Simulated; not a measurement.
Runs of the program on LaSe. The structure is cubic, space group Fm-3m (No. 225). Conventional cell: a = 6.060 Å, b = 6.060 Å, c = 6.060 Å, α = 90.00°, β = 90.00°, γ = 90.00°. La (site symmetry m-3m) has 6 Se at 3.03 Å as nearest neighbours. Around Se (site symmetry m-3m) lie 6 La at 3.03 Å.

```tsv
task	level	cell	cutoff (eV)	smearing	gap on the mesh (eV)	pressure (GPa)	relaxed volume (Å³/atom)
single point	PBE	as given	173	gaussian 0.022 eV	none	1.7	-
relaxation of cell and atoms	RPBE+D4	relaxed	-	gaussian 0.05 eV	-	0.0	(a)
relaxation of cell and atoms	LDA	relaxed	-	fermi-dirac 0.05 eV	-	0.0	26.70
single point	PBE	as given	173	gaussian 0.027 eV	none	1.7	-
single point	PBE	as given	173	gaussian 0.014 eV	none	1.7	-
single point	PBE	as given	173	gaussian 0.024 eV	none	1.7	-
```

Alike in all rows: potentials or basis all-electron LAPW, scalar-relativistic; no spin polarisation; k mesh 8 × 8 × 8; basis error allowed 0.001 eV/atom.

Task: Fill in the values left out.

Result: (a) 27.66.

A k mesh can miss the band edges, and the runs leave out spin-orbit coupling on La, Se.

A gap of «none» marks a metal or a gap under the smearing width.

Wall times with 2 atoms in the input: PBE single point (4 runs), 3.8 s each; RPBE+D4 cell relaxation, 11 s; LDA cell relaxation, 14 s. They ran on 2 threads of Arm Neoverse V1. This isn't a like-for-like benchmark. The hosts were shared, so the times are rough. The program was a development build.
